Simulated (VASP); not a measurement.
SrFeO3, 5 atoms in the cell. Symmetry: Pm-3m, No. 221, cubic system. Conventional cell: a = 3.829 Å, b = 3.829 Å, c = 3.829 Å, α = 90.00°, β = 90.00°, γ = 90.00°. Sr (site symmetry m-3m) has 12 O at 2.71 Å as nearest neighbours. Fe (site symmetry m-3m) is surrounded by 6 O at 1.91 Å. Around O (site symmetry 4/mmm) lie 2 Fe at 1.91 Å. The cell is a database's computed one.

| Item | Value |
| --- | --- |
| Program | VASP 6.6.1 |
| Task | single point |
| Functional | PBE |
| Potentials or basis | VASP PAW PBE potentials, release 64 (Sr_sv, Fe, O) |
| Cutoff | 520 eV |
| k mesh | 7 × 7 × 7 |
| Occupations | fermi-dirac, width 0.05 eV |
| Spin | collinear spin, ferromagnetic start |
| Starting moments | [0.0, 3.0, 0.0, 0.0, 0.0] μB |
| Further INCAR settings | ALGO = Normal; EDIFF = 1e-07; NBANDS = 30 |

Potentials or basis: VASP PAW PBE potentials, release 64 (Sr_sv, Fe, O).

Run with:

```bash
$ cat potpaw_PBE.64/Sr_sv/POTCAR potpaw_PBE.64/Fe/POTCAR potpaw_PBE.64/O/POTCAR > POTCAR
$ mpirun -np 1 vasp_std > vasp.out
```

Hardware: 1 thread of Intel(R) Xeon(R) Platinum 8375C CPU @ 2.90GHz (Ice Lake), on a shared host.

Problem. Estimate the wall time of this run.

Solution. Wall time 2 min on 1 thread of Intel(R) Xeon(R) Platinum 8375C CPU @ 2.90GHz (Ice Lake), with other jobs on the host, peak memory 0.21 GiB. Counts: scf iterations 18, k points 20.
